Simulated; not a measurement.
## Orbital character of the bands of MgO

```xyz
2
Lattice="0.0000 2.1351 2.1351 2.1351 0.0000 2.1351 2.1351 2.1351 0.0000" Properties=species:S:1:pos:R:3 pbc="T T T"
Mg    0.0000    0.0000    0.0000
O     2.1351    2.1351    2.1351
```

Atoms are numbered in the order listed.

The cell is a measured one (Crystallography Open Database entry 9006462); the temperature and pressure of the measurement aren't taken into account, and nothing was relaxed. It was measured hot, at 1305 K.

Method: DFT, PBE, all-electron LAPW, scalar-relativistic.

Numerical set-up: a Γ-centred 11×11×11 k mesh, Fermi–Dirac smearing of 0.01 eV, basis error target 1 meV/atom, no spin polarisation.

Weights are projections on a minimal set of Löwdin-orthogonalised atomic shells, summed over atoms of an element; the rest lies outside that basis, and weights on diffuse cation s shells are inflated where empty shells are missing from it. Energies are in eV from the valence-band top.

Points: L (0.500, 0.500, 0.500), W (0.500, 0.250, 0.750).

```tsv
state	character
L, -4.43 eV	?
L, -0.61 eV (×2)	?
W, -2.81 eV (×2)	?
W, -1.69 eV	?
```

(1) Give the missing entry: row "W, -2.81 eV (×2)", column "character".

(2) Fill in "character" for the row "W, -1.69 eV".

(3) What belongs in the row "L, -4.43 eV", column "character"?

(4) Give the missing entry: row "L, -0.61 eV (×2)", column "character".

Answers

(1) O 2p 94 %.

(2) O 2p 89 %, Mg 3s 10 %.

(3) O 2p 75 %, Mg 3s 25 %.

(4) O 2p 98 %.

Timing: the run behind this (2 atoms in its input) took 8.7 s of wall time on one thread (processor not recorded). The program was a development build.
